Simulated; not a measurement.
# TiNb: equation of state with r2SCAN

The system is TiNb.

```
Nb Ti
1.0
     1.64100   -2.31805    0.00000
     1.64100    2.31805    0.00000
     0.00000    0.00000    4.64595
Nb Ti
1 1
Direct
  0.00000 0.00000 0.00000
  0.50000 0.50000 0.50000
```

The cell comes from a database or a generator and needn't be the stable form of this composition.

```yaml
Program: an electronic-structure code
Task: equation of state
Functional: r2SCAN
Potentials_or_basis: built-in PAW
Cutoff: 500 eV
Density_cutoff: 2000 eV
k_mesh: 10 × 10 × 6
Occupations: fermi-dirac, width 0.05 eV
Spin: no spin polarisation
```

```
Equilibrium volume                        : 17.50 Å³/atom
Bulk modulus at fixed shape and positions : 141 GPa
Pressure derivative of the bulk modulus   : 3.3
```

Energy against volume, from the lowest point:
| volume (Å³/atom) | energy (meV/atom) |
| --- | --- |
| 16.612 | 20.61 |
| 16.966 | 6.77 |
| 17.319 | 0.10 |
| 17.673 | 0.00 |
| 18.026 | 5.92 |
| 18.380 | 17.33 |
| 18.733 | 33.80 |

All runs of the series together: 33 s on 2 threads of Intel(R) Xeon(R) Platinum 8375C CPU @ 2.90GHz (Ice Lake) (shared host).

Caveat: the cell was scaled at fixed shape and fractional positions, which overstates the stiffness of a crystal with free parameters, most of all of layers and chains; the PAW data sets were made with another functional, which shifts forces and pressure a little.
